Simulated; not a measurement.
# SrAuSi3 (SrSi3Au-type): other levels of theory at one geometry

One table from this session's results is given with a row withheld; the runs are named, their logs left out.

Program: an electronic-structure code. Level of theory: DFT at several levels, plane waves, PAW. These are calculated values, not measurements.

**The starting structure**

The structure is tetragonal, space group I4mm (No. 107). The conventional cell has a = 4.434 Å, b = 4.434 Å, c = 10.029 Å, α = 90.00°, β = 90.00°, γ = 90.00°. Au (site symmetry 4mm) has 5 Si at 2.53 to 2.54 Å in its first shell of neighbours. Si (site symmetry 4mm) has 1 Au at 2.53 Å and 4 Si at 2.54 Å and 4 Sr at 3.36 Å in its first shell of neighbours. Si (site symmetry 2mm) is surrounded by 6 Si at 2.54 to 3.13 Å and 2 Au at 2.54 Å and 4 Sr at 3.29 to 3.40 Å. Sr (site symmetry 4mm) is surrounded by 13 Si at 3.29 to 3.82 Å and 5 Au at 3.41 to 3.68 Å.

As a file:

```cif
data_structure
_symmetry_space_group_name_H-M 'P 1'
_symmetry_Int_Tables_number 1
_cell_length_a 5.9138
_cell_length_b 5.9138
_cell_length_c 5.9138
_cell_angle_alpha 135.971
_cell_angle_beta 135.971
_cell_angle_gamma 64.026
_cell_volume 98.57
loop_
_atom_site_label
_atom_site_type_symbol
_atom_site_fract_x
_atom_site_fract_y
_atom_site_fract_z
_atom_site_occupancy
Au1 Au 0.63193 0.63193 0.00000 1
Si1 Si 0.37958 0.37958 0.00000 1
Si2 Si 0.25611 0.75611 0.50000 1
Si3 Si 0.75611 0.25611 0.50000 1
Sr1 Sr 0.99877 0.99877 0.00000 1
```

An earlier run at PBE left this cell at 19.713 Å³/atom and 0.00 GPa (10×10×10 mesh), no gap.

Levels to run: PBE+SOC; r²SCAN; PBEsol; LDA. Hardware: 4 threads of Arm Neoverse V2, shared host.

Set-up of the first run:

Contents of input.yaml:

```yaml
crystal:
  lattice:
    - [-2.2167585492, 2.2167585492, 5.0144809745]
    - [2.2167585492, -2.2167585492, 5.0144809745]
    - [2.2167585492, 2.2167585492, -5.0144809745]
  atoms:
    - { symbol: Au, position: [0.631928631, 0.631928631, 0.0] }
    - { symbol: Si, position: [0.3795831917, 0.3795831917, 0.0] }
    - { symbol: Si, position: [0.256108991, 0.756108991, 0.5] }
    - { symbol: Si, position: [0.756108991, 0.256108991, 0.5] }
    - { symbol: Sr, position: [0.9987712053, 0.9987712053, 0.0] }
basis:
  ecutwfc: 420
  ecutrho_ratio: 4
kpoints:
  mp_grid: { grid: [10, 10, 10] }
hamiltonian:
  xc: pbe
scf:
  occupations: { method: gaussian, width: 0.05 }
output:
  forces: true
  stress: true
  eigenvalues: true
  populations: true
  dos: { projected: true, de: 0.02 }
  write_density: true
  write_potential: true
  elf: true
  volumetric_format: npy
magnetization:
  noncollinear: true
  spin_orbit: true
```

On the command line:

```bash
dft run input.yaml --threads 4 --pin off --max-ram 7168MiB --backend cpu --events-out ev --progress --plain --runs-dir out
```

Steps of the session up to this table: PBE+SOC; r²SCAN; PBEsol; LDA.

One table of the session follows, with a row left open; its other results are not shown here.

| level | pressure (GPa) |
| --- | --- |
| PBE | 0.0 |
| LDA | ? |
| PBEsol | -3.2 |
| PBE+SOC | -0.4 |
| r²SCAN | -1.5 |

**Question.** Estimate the row for LDA.

**Answer.** pressure (GPa): -5.2. In the column «pressure (GPa)» it is the lowest.

The pressure runs from -5.2 GPa (LDA) to 0.0 GPa (PBE); a negative pressure means that level wants a smaller cell, a positive one a larger cell. Total energies of different levels have different zeros and can't be compared.

Wall time of the runs with 5 atoms in the input: LDA single point, 7.3 s; PBEsol single point, 7.4 s; r2SCAN single point, 16 s; PBE single point, 48 s; PBE single point with spin-orbit coupling, 52 s. They ran on 4 threads of Arm Neoverse V2. Each time covers all that its run computed. The machines were shared, and the program was a development build.
